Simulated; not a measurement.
Task: a scan of the Hubbard U of SrOsO3, space group Pm-3m, with the program's Python interface. Give the script and its output. Level of theory (first run): PBEsol, PAW, the default cutoff (420 eV here), 5×5×5 k-points, cold smearing of 0.1 eV.

Input file `sroso3.xyz`:
```text
5
Lattice="3.992358 0.0 0.0 0.0 3.992358 0.0 0.0 0.0 3.992358" Properties=species:S:1:pos:R:3 pbc="T T T"
Sr    0.00000000    0.00000000    0.00000000
Os    1.99617900    1.99617900    1.99617900
O     1.99617900    1.99617900    0.00000000
O     1.99617900    0.00000000    1.99617900
O     0.00000000    1.99617900    1.99617900
```

Script `plus_u_sroso3.py`:
```python
'''DFT+U scan for SrOsO3.'''

import dft as az
import numpy as np


def count_gap(report):
    # lowest empty less highest filled band, counting bands; zero where they overlap
    return max(report.get('gap_by_band_count_ev') or 0.0, 0.0)

xtal = az.Crystal.from_extxyz('sroso3.xyz')

calc = (
    xtal.calculation()
    .kpoints(5)
    .functional('pbesol')
    .occupations('Marzari-Vanderbilt', width=0.1)
    .band_table()
)
rows = []
for u in [0.0, 2.0, 4.0, 6.0]:
    report = calc.hubbard('Os', 'd', u_eff=u).run(threads=1).report
    shell = report['hubbard']['n_scf']
    rows.append((u, count_gap(report), sum(shell) / len(shell), report['n_iterations']))
print('      U_eff eV  gap by band count eV  Os d occupation (projector)      iterations')
for row in rows:
    print(f'{str(row[0]):>14s}  {row[1]:20.3f}  {row[2]:27.4f}  {row[3]:14d}')
print('eigenvalues of the first occupation matrix at the last U, by spin:')
for channel in report['hubbard']['n_eig'][0]:
    print('  ', ' '.join(f'{n:.3f}' for n in channel))
```

```console
$ python plus_u_sroso3.py
DeckWarning: basis.ecutwfc = 420 eV, auto-derived from the records' recommended cutoffs: set by Sr (normal level)
      U_eff eV  gap by band count eV  Os d occupation (projector)      iterations
           0.0                 0.000                       6.2117               9
           2.0                 0.000                       6.2355               9
           4.0                 0.000                       6.2603               9
           6.0                 0.000                       6.2860               9
eigenvalues of the first occupation matrix at the last U, by spin:
   0.335 0.335 0.824 0.824 0.824
```
(Warnings from the package without file and line.)

What to keep in mind:
- Spin is left out of this run.
- For a metal this k-point mesh is coarse: on a finer one energies can move by several to tens of meV an atom and pressures by half a GPa or more, differences at one mesh by less.
- A gap by band count of zero or less means overlapping bands, a metal.
- A Hubbard U without spin forces both spins into the same orbitals, which can open a gap or pick a state that a spin-polarised run wouldn't.
- The structure comes from a database of computed cells and needn't be a stable or known phase.
- Gaps and levels are Kohn-Sham values on a finite set of k-points, without spin-orbit coupling.
- Shell occupations and the effect of U depend on the projectors; a run with no .spin step is spin-unpolarised, and each U may end in a state that isn't the lowest.
- The whole script took 7.6 s on 1 thread of Arm Neoverse V1 (shared host), peak memory 0.38 GiB.
